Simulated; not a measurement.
**BaO (P4/nmm), a sublattice moved along a line**

The calculation used an electronic-structure code, DFT LDA, scalar-relativistic, plane waves, PAW. Settings: plane waves to 420 eV, k-mesh 6×6×6 (Γ-centred), Gaussian smearing 0.05 eV. Spin–orbit coupling is left out, which matters for the heavy elements here. No spin polarisation. Energies are free energies at this smearing, counted from the undisturbed cell; pressure is positive in compression.

Zero of the scan (as given, not relaxed at this level; it stands at -7.1 GPa; this form isn't the usual structure):

```
Ba O
1.0
     4.75922    0.00000    0.00000
     0.00000    4.75922    0.00000
     0.00000    0.00000    3.95136
Ba O
2 2
Cartesian
  0.0000 2.3796 1.0766
  2.3796 0.0000 2.8748
  2.3796 2.3796 0.0000
  0.0000 0.0000 0.0000
```

Every O atom is moved by x along the Cartesian unit vector (-0.911, 0.000, 0.412); the cell and all other atoms stay fixed.

| x (Å) | ΔE (meV/cell) | force along x on the moved atoms (eV/Å) | pressure (GPa) | gap on the mesh (eV) |
| --- | --- | --- | --- | --- |
| -0.1000 | 16.7 | 0.34 | -6.9 | 2.63 |
| -0.0500 | 4.1 | 0.17 | -7.0 | 2.63 |
| 0.0000 | 0.0 | 0.00 | -7.1 | 2.63 |
| 0.0125 | 0.3 | -0.04 | -7.1 | 2.63 |
| 0.0250 | 1.0 | ? | ? | 2.63 |
| 0.0375 | 2.3 | -0.12 | -7.0 | 2.63 |
| 0.0625 | 6.4 | -0.21 | -7.0 | 2.63 |
| 0.0750 | 9.3 | -0.25 | ? | 2.63 |
| 0.0875 | 12.7 | -0.29 | -6.9 | 2.63 |

By symmetry 0.1000 repeats -0.1000, -0.0750 repeats 0.0750, 0.0500 repeats -0.0500, -0.0250 repeats 0.0250 in energy; the slope of the energy along the path changes sign there.

Give the withheld values.

force along x on the moved atoms (eV/Å) at x (Å) = 0.0250: -0.08; pressure (GPa) at x (Å) = 0.0250: -7.1; pressure (GPa) at x (Å) = 0.0750: -7.0.

Cost: 9 of the runs behind this (LDA single point; inputs of 4 atoms) took 2.1 to 11 s of wall time each (median 6.3 s), on one thread (processor not recorded). The program was a development build.
